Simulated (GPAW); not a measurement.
Write an ASE script for GPAW 26.7.0 that does the following.

- Task: relaxation of cell and atoms
- Functional: PBEsol
- Dispersion: D4
- Potentials or basis: PAW data sets generated in the run's folder for this functional
- Cutoff: 800 eV
- Basis: pw
- k mesh: 9 × 9 × 9
- Occupations: fermi-dirac, width 0.05 eV
- Spin: collinear spin, ferromagnetic start
- Starting moments: [2.0, 0.0] μB
- Maxiter: 150
- Optimizer: BFGS
- Fmax: 0.02 eV/Å
- Max steps: 60
- Convergence: density=1e-05 forces=0.0001

The system is CoO.

```
CELL_PARAMETERS angstrom
-1.50800 1.50800 2.10725
1.50800 -1.50800 2.10725
1.50800 1.50800 -2.10725
ATOMIC_POSITIONS crystal
Co 0.00000 0.00000 0.00000
O 0.50000 0.50000 0.00000
```

The input as run:

run.py

```python
from ase import Atoms
from ase.calculators.mixing import SumCalculator
from ase.filters import FrechetCellFilter
from ase.io import write
from ase.optimize import BFGS
from dftd4.ase import DFTD4
from gpaw import GPAW, PW, setup_paths

setup_paths.insert(0, '.')

atoms = Atoms(['Co', 'O'],
              cell=[[-1.50800044, 1.50800044, 2.10725036],
                    [1.50800044, -1.50800044, 2.10725036],
                    [1.50800044, 1.50800044, -2.10725036]],
              scaled_positions=[[0.0, 0.0, 0.0],
                                [0.5, 0.5, 0.0]],
              pbc=True)
atoms.set_initial_magnetic_moments([2.0, 0.0])

calc = GPAW(mode=PW(800),
            xc='PBEsol',
            kpts={'size': (9, 9, 9), 'gamma': True},
            occupations={'name': 'fermi-dirac', 'width': 0.05},
            nbands=17,
            convergence={'density': 1e-05, 'forces': 0.0001},
            maxiter=150,
            txt='gpaw.txt')
atoms.calc = SumCalculator([calc, DFTD4(method='pbesol')])
opt = BFGS(FrechetCellFilter(atoms), trajectory='relax.traj', logfile='-')
done = opt.run(fmax=0.02, steps=60)
calc.write('gs.gpw')
write('result.traj', atoms)
print('Converged:', done)
print('Cell:', atoms.cell.cellpar().round(4))
print('Volume:', round(atoms.get_volume(), 4))
print(atoms.get_scaled_positions().round(5))
```

Potentials or basis: PAW data sets generated in the run's folder for this functional, pw.

Launch:

```console
$ gpaw-setup -f PBEsol Co O
$ OMP_NUM_THREADS=1 python run.py
```

Results of the run:

The relaxed volume is 9.01 Å³/atom. The relaxed cell is a = 2.942 Å, b = 2.942 Å, c = 2.942 Å, α = 119.99°, β = 119.99°, γ = 90.02° and the space group after relaxing (to 0.05 Å) is Fm-3m (No. 225). The energy gained by relaxing is 19.1 meV/atom and the ionic steps are 6. The pressure after relaxing is 0.2 GPa. The band gap on the k mesh is none (metal or under the smearing width) and the net moment is 2.74 μB per cell. The site moments are Co +2.38; O +0.21 μB. The dispersion energy per atom is -0.166 eV.

Caveat: each step starts from the last one's moments, so a moment once lost doesn't come back; the real-space grid changes only in steps as the cell moves; a cell with one magnetic atom can't hold antiferromagnetic order, which such compounds often take; semilocal functionals often make such compounds metallic where correlation or magnetic order opens a gap, which also shifts bond lengths; pairwise dispersion overbinds metals, which lowers pressure and volume.

Run time: 8.7 min on 1 thread of Arm Neoverse V2 (shared host), peak memory 0.43 GiB.
